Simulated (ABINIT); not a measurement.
Crystal: KRuN.

```
Ru K N
1.0
     2.84110   -1.64553    0.00000
     2.84110    1.64553    0.00000
    -1.89152    0.00000    5.60289
Ru K N
1 1 1
Direct
  0.42294 0.42294 0.54549
  0.92771 0.92771 0.05918
  0.73135 0.73135 0.46833
```

The cell comes from a database or a generator and needn't be the stable form of this composition.

- Program: ABINIT 10.8.3 (patched build)
- Task: single point
- Functional: PBE
- Potentials or basis: JTH PAW PBE v2.0
- Cutoff: 707 eV
- k mesh: 9 × 9 × 5
- Occupations: fermi-dirac, width 0.05 eV
- Spin: no spin polarisation

On this cell: pressure -1.2 GPa; largest force 0.200 eV/Å; band gap on the k mesh 0.58 eV, indirect (least direct gap 1.23 eV).

The same run follows on a disturbed copy (atoms moved at random, drawn with an rms of 0.05 Å):

```
Ru K N
1.0
     2.84110   -1.64553    0.00000
     2.84110    1.64553    0.00000
    -1.89152    0.00000    5.60289
Ru K N
1 1 1
Direct
  0.41738 0.42029 0.54131
  0.91660 0.93386 0.06447
  0.74233 0.73638 0.47814
```

Problem. What does the disturbed cell give?

Solution. The energy moves by +12.3 meV/atom; pressure 0.7 GPa; largest force 1.018 eV/Å; band gap on the k mesh 0.60 eV, indirect (least direct gap 1.16 eV).

Forces in eV/Å, atoms in the order of the input:
```
Ru   0.626 -0.249  0.763
K    0.025 -0.030 -0.140
N   -0.652  0.279 -0.623
```

Stress tensor (GPa, compression positive):
```
-0.79 -0.63  0.54
-0.63  2.27 -0.19
 0.54 -0.19  0.65
```

Caveats: an odd mesh through Γ misses points on the zone boundary, where band edges often lie.

Cost: of two timed runs behind this (PBE single point; inputs of 3 atoms), the shorter took 4.6 min of wall time and the longer 8 min, on one thread of Arm Neoverse V1. Launch command: `abinit run.abi > log 2>&1`. The hosts were shared with other jobs.
